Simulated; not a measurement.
Runs of the program on AlN. It takes space group P6_3mc (No. 186, hexagonal). The conventional cell has a = 3.113 Å, b = 3.113 Å, c = 4.981 Å, α = 90.00°, β = 90.00°, γ = 120.00°. Al (site symmetry 3m) has 4 N at 1.89 Å as nearest neighbours. Around N (site symmetry 3m) lie 4 Al at 1.89 Å.

```csv
task,level,cutoff (eV),gap on the mesh (eV),pressure (GPa),V0 of scaled cells (Å³/atom),B0 (GPa),largest force (eV/Å)
equation of state,r2SCAN,-,-,-,10.41,211,-
band structure,LDA,346,(b),(a),-,-,0.12
band structure,r2SCAN,346,4.89,-0.9,-,-,0.12
equation of state,LDA,-,-,-,10.21,211,-
equation of state,PBEsol,-,-,-,10.46,201,-
band structure,PBEsol,346,4.14,0.1,-,-,0.13
```

Alike in all rows: potentials or basis all-electron LAPW, scalar-relativistic; no spin polarisation; cell as given; k mesh 10 × 10 × 6; smearing fermi-dirac 0.05 eV; basis error allowed 0.002 eV/atom.

Q: Fill in the values left out.

A: (a) -4.6; (b) 4.24.

Caveats: the cell was scaled at fixed shape and fractional positions, which overstates the stiffness of a crystal with free parameters, most of all of layers and chains (some runs).

Runs at the PBE level aren't shown here.

Time and hardware: 6 timed runs behind this (inputs of 4 atoms) took 15 s to 2.9 min of wall time each (median 80 s), on 2 threads of AMD EPYC 7B13 (Zen 3) or AMD EPYC 7R43 (Zen 3). The hosts were shared with other jobs. The program was a development build.
